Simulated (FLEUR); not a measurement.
Crystal: NiO2.

```
CELL_PARAMETERS angstrom
2.79878 0.00000 0.00000
-1.39939 2.42382 0.00000
0.00000 0.00000 4.61827
ATOMIC_POSITIONS crystal
Ni 0.00000 0.00000 0.50000
O 0.33333 0.66667 0.29396
O 0.66667 0.33333 0.70604
```

The cell comes from a database or a generator and needn't be the stable form of this composition.

Base run:

```yaml
Program: FLEUR MaX-R8.1 (later development tree)
Functional: PBEsol
Potentials_or_basis: all-electron
Basis: FLAPW
Kmax: 5.33 1/bohr
k_mesh: 9 × 9 × 5
Occupations: fermi-dirac, width 0.05 eV
Spin: collinear spin, ferromagnetic start
Starting_moments: "[1.0, 0.0, 0.0] μB"
Hubbard_terms: Ni d U = 6 eV
```

Its results: band gap on the k mesh 1.59 eV, indirect (least direct gap 1.73 eV); net moment 0.00 μB per cell.

The run is repeated on the same cell with these changes: hubbard terms from Ni d U = 6 eV to Ni d U = 3 eV. What comes out?

Band gap on the k mesh 1.54 eV, indirect (least direct gap 1.59 eV); net moment 0.00 μB per cell.

Caveats: an odd mesh through Γ misses points on the zone boundary, where band edges often lie.

Cost: of two timed runs behind this (PBEsol+U single point; inputs of 3 atoms), the shorter took 4 min of wall time and the longer 4.6 min, on one thread of Arm Neoverse V2. Launch command: `inpgen -f crystal.txt -profile fastHighL; fleur_MPI`. The hosts were shared with other jobs, which can slow a run.
